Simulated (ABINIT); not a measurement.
Crystal: HgS.

```
Hg S
1.0
     0.00000    2.92585    2.92585
     2.92585    0.00000    2.92585
     2.92585    2.92585    0.00000
Hg S
1 1
Direct
  0.00000 0.00000 0.00000
  0.75000 0.75000 0.75000
```

Measurements of this composition are mostly on another form, of space group No. 152.

- Program: ABINIT 10.8.3 (patched build)
- Task: relaxation of cell and atoms
- Functional: PBE
- Potentials or basis: PseudoDojo NC SR PBE v0.4.1 standard
- Cutoff: 898 eV
- k mesh: 6 × 6 × 6
- Occupations: fermi-dirac, width 0.05 eV
- Spin: no spin polarisation

At the start: pressure 4.2 GPa; volume 25.05 Å³/atom.

Task: Where does the relaxation end?

Result: Over 5 steps the energy falls by 22.4 meV/atom and the volume is 26.87 Å³/atom (+7.3 %); space group F-43m (No. 216, to 0.05 Å).

Step by step:
```csv
step,energy change (eV),largest force (eV/Å),pressure (GPa),volume (Å³)
1,0.0000,0.0000,4.21,50.09
2,-0.0152,0.0000,3.33,50.74
3,-0.0444,0.0000,0.31,53.42
4,-0.0447,0.0000,0.03,53.71
5,-0.0447,0.0000,0.00,53.74
```

Final structure:
```yaml
crystal:
  lattice:
    - [0.00000, 2.99519, 2.99519]
    - [2.99519, 0.00000, 2.99519]
    - [2.99519, 2.99519, 0.00000]
  atoms:
    - { symbol: Hg, position: [0.00000, 0.00000, 0.00000] }
    - { symbol: S, position: [0.75000, 0.75000, 0.75000] }
```

The PBE cell relaxation behind this (2 atoms in its input) needed 2.8 min of wall time on one thread of Arm Neoverse V2. The command was `abinit run.abi > log 2>&1`. The host was shared with other jobs.
